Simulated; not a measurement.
## Point defect: Ti on a Si site in SiC

The calculation used DFT PBE, scalar-relativistic, plane waves, PAW. Settings: 420 eV cutoff, 2×2×2 k-mesh, Gaussian smearing of 0.01 eV, collinear spin.

Host crystal, relaxed:

```
CELL_PARAMETERS angstrom
3.09412 0.00000 0.00000
-1.54706 2.67959 0.00000
0.00000 0.00000 10.12934
ATOMIC_POSITIONS crystal
Si 0.66667 0.33333 0.93784
Si 0.33333 0.66667 0.43784
Si 0.00000 0.00000 0.68790
Si 0.00000 0.00000 0.18790
C 0.66667 0.33333 0.74981
C 0.33333 0.66667 0.24981
C 0.00000 0.00000 0.50045
C 0.00000 0.00000 0.00045
```

Supercell of 32 atoms, rows in host cell vectors: 0 -2 0; -2 0 0; 0 0 -1. Atoms relax at the host's cell from a start displaced at random by 0.06 Å near the defect, so other minima may exist. The cell is small, so energies carry finite-size errors of tenths of an eV. The host's Kohn–Sham gap is 2.22 eV. Atoms are taken from and returned to the elements' standard states. Charged cells are corrected for image charges with the computed static dielectric tensor (mean 10.6) and aligned with the host's potential at far atoms (alignment terms reach 0.31 eV; the program doubts the alignment in some charges, where it is up to 0.31 eV). No band-filling term is added, and the Fermi level counts from the host's valence band top.

Starting moments were lost in some runs.

Defect: Ti on a Si site at (0.667, 0.333, 0.938) of the host cell.

Question: What is the formation energy of the neutral defect?

Answer: 1.07 eV.

Question: Does the neutral defect carry a moment, and how do its surroundings relax?

Answer: It adds no moment. The nearest neighbours before are 3 C at 1.90 Å, 1 C at 1.91 Å; after relaxation the atoms near the site are 3 C at 1.99 Å, 1 C at 2.00 Å; the largest move is 0.13 Å.

Question: Charges 0, -1 were computed. Which is stable where in the gap?

Answer: Among the charges computed the stable one is 0 at the valence band top, changing to -1 at 2.17 eV. In charge -1 the cell has partly filled bands: a level of the defect may be part filled, the carrier may sit in the host's bands, or levels may cross between the k points, so transitions that involve it are doubtful. Without the alignment that the program doubts, the level (0/-1) would lie at 2.48 eV, outside the gap, so these runs don't decide whether the defect changes charge there. Other sites of the defect weren't tried. Levels between neighbouring charges: (0/-1) 2.17 eV.

Cost: 3 runs of about 3.3 core-minutes in all, on AMD EPYC 9R45 (Zen 5) (shared hosts).